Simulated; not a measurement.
## Pt (Fm-3m), rigid cleavage

These are results of DFT PBE, scalar-relativistic, plane waves, PAW, not measurements. Cutoff 420 eV, Γ-centred 24×24×5 k-points, Gaussian smearing of 0.15 eV. Spin–orbit coupling is left out, which can shift energies with elements as heavy as these. No spin polarisation. Energies are free energies at this smearing, counted from the undisturbed cell; pressure is positive in compression.

The undisturbed cell (relaxed at this level; with this scan's settings it stands at 0.1 GPa):

```
Pt
1.0
     1.98506   -1.98506    0.00000
     1.98506    0.00000   -1.98506
     7.94022    7.94022    7.94022
Pt
6
Cartesian
  3.3083 -0.6618 -0.6618
  7.2784 7.2784 7.2784
  3.3083 1.3232 1.3232
  7.2784 3.3083 3.3083
  3.3083 3.3083 3.3083
  7.2784 5.2933 5.2933
```

The cut lies on the cell's a–b face, a (1 1 1) plane (indices in the standard cell, whose axes needn't be the Cartesian ones shown) of area 6.83 Å², between layers 2.29 Å apart. Vector c is lengthened by d along the normal with the atoms' Cartesian places fixed: one unrelaxed cut a cell. The cell is metallic on the mesh throughout.

Q: Over the sampled range (-0.30 to 6.00), is the undisturbed cell the lowest point?

A: Yes, every other sampled point lies higher.

The scan:

```
d (Å) energy (J/m²)
-0.30           0.90
-0.15           0.19
 0.00           0.00
 0.25           0.32
 0.50           0.92
 0.75           1.52
 1.00           2.00
 1.50           2.59
 2.00           2.85
 3.00           2.98
 4.50           3.00
 6.00           3.00
```

Cost: 12 runs of about 18 core-minutes in all, on Arm Neoverse V2 (shared hosts).